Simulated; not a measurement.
A first try at a comparison of functionals at one structure of InTe, space group Fm-3m, using the DFT code, driven from Python.

The script, `inte_xc.py`:
```python
"""One structure of InTe under several functionals."""

from dataclasses import dataclass
import logging
import sys

import dft

logging.basicConfig(stream=sys.stdout, format="[%(levelname)s] %(message)s")
logger = logging.getLogger("run")
logger.setLevel(logging.INFO)


@dataclass(frozen=True)
class Settings:
    k_density: float = 3.4
    ecut: int = 510
    filling: str = "fixed"
    max_scf: int = 50


opts = Settings()


def main() -> None:
    lattice = dft.Lattice.of(
        [0.0, 3.08, 3.08],
        [3.08, 0.0, 3.08],
        [3.08, 3.08, 0.0],
    )
    sites = [
        ("In", [0.0, 0.0, 0.0]),
        ("Te", [0.5, 0.5, 0.5]),
    ]
    cell = dft.Crystal(lattice=lattice)
    for symbol, position in sites:
        cell = cell.atom(symbol, position)

    base = (
        cell.calculation()
        .kpoints(density=opts.k_density)
        .basis(opts.ecut)
        .occupations(opts.filling)  # whole-number filling, right only where there is a gap
        .scf(max_iterations=opts.max_scf)
    )

    rows = []
    for value in ["pbesol", "blyp", "lda"]:
        summary = base.functional(value).run().report
        rows.append((value, summary["free_energy_ev"] / len(summary["lattice"]["sites"]), summary["n_iterations"], summary["n_kpoints"]))

    logger.info("  functional   F/atom (eV)    iterations      k-points")
    for row in rows:
        logger.info(f"{str(row[0]):>12s}  {row[1]:12.5f}  {row[2]:12d}  {row[3]:12d}")


if __name__ == "__main__":
    main()
```

```console
$ python inte_xc.py
Traceback (most recent call last):
  File "inte_xc.py", line 58, in <module>
    main()
    ~~~~^^
  File "inte_xc.py", line 49, in main
    summary = base.functional(value).run().report
              ~~~~~~~~~~~~~~~~~~~~~~~~~~^^
  ...
dft.RefusalError: inconsistent input (scf.occupations.method, magnetization): a σ = 0 step fill (method: fixed, or a smearing width below the step floor) cannot realise an odd electron count (29) without a locked total moment — the per-k integer fill puts the same N_el/2 bands in each spin channel; set magnetization.spin_polarized: true with magnetization.spin_locking.lock_magnetization: hard and an odd magnetization.initial_magnetization (the unpaired electron then fills one channel), or use a smearing method with a finite width, such as fermi_dirac
```
(Library frames cut from the traceback.)

Find the fault and give the corrected script.

The fault: fixed occupations with an odd electron count and no spin, which leaves one band half filled. Mended:

The script, `inte_xc.py`:
```python
"""One structure of InTe under several functionals."""

from dataclasses import dataclass
import logging
import sys

import dft

logging.basicConfig(stream=sys.stdout, format="[%(levelname)s] %(message)s")
logger = logging.getLogger("run")
logger.setLevel(logging.INFO)


@dataclass(frozen=True)
class Settings:
    k_density: float = 3.4
    ecut: int = 510
    max_scf: int = 50


opts = Settings()


def main() -> None:
    lattice = dft.Lattice.of(
        [0.0, 3.08, 3.08],
        [3.08, 0.0, 3.08],
        [3.08, 3.08, 0.0],
    )
    sites = [
        ("In", [0.0, 0.0, 0.0]),
        ("Te", [0.5, 0.5, 0.5]),
    ]
    cell = dft.Crystal(lattice=lattice)
    for symbol, position in sites:
        cell = cell.atom(symbol, position)

    base = (
        cell.calculation()
        .kpoints(density=opts.k_density)
        .basis(opts.ecut)
        .occupations(dft.OccupationsMethod.COLD)  # smearing steadies the SCF of a metal
        .scf(max_iterations=opts.max_scf)
    )

    rows = []
    for value in ["pbesol", "blyp", "lda"]:
        summary = base.functional(value).run().report
        rows.append((value, summary["free_energy_ev"] / len(summary["lattice"]["sites"]), summary["n_iterations"], summary["n_kpoints"]))

    logger.info("  functional   F/atom (eV)    iterations      k-points")
    for row in rows:
        logger.info(f"{str(row[0]):>12s}  {row[1]:12.5f}  {row[2]:12d}  {row[3]:12d}")


if __name__ == "__main__":
    main()
```

The mended script runs so:

```console
$ python inte_xc.py
[INFO]   functional   F/atom (eV)    iterations      k-points
[INFO]       pbesol   -6213.72680             6            20
[INFO]         blyp   -6305.71406             7            20
[INFO]          lda   -6142.44895             6            20
```

Caveats:
- BLYP can be off by several per cent in the lattices of metals, and by several GPa in the pressure at a fixed cell.
- For a metal this k-point mesh is coarse: on a finer one energies can move by several to tens of meV an atom and pressures by half a GPa or more, differences at one mesh by less.
- The starting cell is as deposited in a crystallographic database; the results hold for this polymorph, which needn't be the stable one.
- Total energies of different functionals can't be compared; pressures, moments and gaps at this one structure can.
- Timing: 3.5 s on 1 thread of Intel(R) Xeon(R) 6975P-C (Granite Rapids), with other jobs on the host, peak memory 0.43 GiB.

(Lines on the test bed's own set-up are left out of the output.)
